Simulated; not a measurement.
Level of theory: DFT PBE, scalar-relativistic, plane waves, PAW. All cells share a 420 eV cutoff and Γ-centred k meshes spaced at most about 0.3 Å⁻¹ (about 0.25 or finer for metals, 2π included). Spin is collinear in cells that carry moments; the others ran without spin or lost their moments.

These are static total energies at zero pressure.

Problem. Order these relaxed structures of CoPdO2 by energy, lowest first, with the energy over the lowest of them.
A.
(no moments)
```xyz
4
Lattice="1.4311 0.8262 5.9456 -1.4311 0.8262 5.9456 0.0000 -1.6524 5.9456" Properties=species:S:1:pos:R:3 pbc="T T T"
Co    0.0000    0.0000    8.9184
Pd    0.0000    0.0000    0.0000
O     0.0000    0.0000    2.0127
O     0.0000    0.0000   15.8240
```

B.
(parallel moments up to 0.4 μB)
```xyz
4
Lattice="2.7922 0.0000 0.0000 -1.3961 2.4181 0.0000 0.0000 0.0000 6.4509" Properties=species:S:1:pos:R:3 pbc="T T T"
Co    0.0000    0.0000    0.0000
Pd    0.0000    0.0000    3.2254
O     1.3961    0.8060    0.9854
O     0.0000    1.6121    5.4654
```

Solution. A (0 meV/atom), B (365 meV/atom). Forms: A delafossite type, R-3m; B P-3m1. Counting O atoms around Co and Pd (those within 1.25 times the shortest such distance or 1.15 times the sum of covalent radii; the shortest distance is added where it is long for a bond): A has Co 6, Pd 2; B has Co 6, Pd 6 from 2.8 Å. Origin: A, reached from a cell as deposited in COD; B, invented.

In R-3m an odd number of electrons in the primitive cell allows no gap without spin; a larger cell or a magnetic state could open one. A magnetic state wasn't ruled out in cells without spin, among them R-3m. No Hubbard U is applied to the 3d shell of Co. The magnetic state reached may not be the lowest. Cells relaxed within their symmetry can be saddle points. Some candidate types were left out of the draw beforehand, so a known form may be missing.
